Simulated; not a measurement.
## A change and its effect: NiH (Fm-3m)

```xyz
2
Lattice="0.0000 1.8181 1.8181 1.8181 0.0000 1.8181 1.8181 1.8181 0.0000" Properties=species:S:1:pos:R:3 pbc="T T T"
Ni    0.0000    0.0000    0.0000
H     1.8181    1.8181    1.8181
```

Computed, not measured; unless marked otherwise by LDA, PAW on the program's default frozen-core files (fitted under PBE), scalar-relativistic. k mesh 22×22×22, strains of ±0.005, Fermi-Dirac smearing of 0.100 eV, cutoff 420 eV. The cell was relaxed by PAW under this functional. This phase needn't be the one found at ambient conditions.

With these settings the run gives C11 = 338.9, C44 = 85.9 GPa and B_V = 241.2 GPa (clamped ions).

Q: The run is repeated in the same cell with hamiltonian.xc from lda to pbesol. What moves, and by how much?

A: C11: +6 %; C44: +6.31 %; B_V: +5.02 %. The cell isn't relaxed anew, and its pressure at the new settings is 6.9 GPa; in its own relaxed cell the change can differ in size and sign.

Limits of these numbers: frozen-core PAW files fitted under PBE, their cores solved anew for the functional of the run; no spin polarisation, a magnetic state may lie lower; responses of metals move with mesh and smearing; the cell carries a residual stress at this level.

Timing: of two timed runs behind this (inputs of 2 atoms), the shorter took 62 s of wall time and the longer 64 s, on one thread of Arm Neoverse V1. Of these: LDA elastic-constant run, 64 s. Launch command: `dft run input.yaml --threads 1 --pin off --max-ram 2560MiB --backend cpu --events-out ev --progress --plain --runs-dir out`. The hosts were shared with other jobs. The program was a development build.
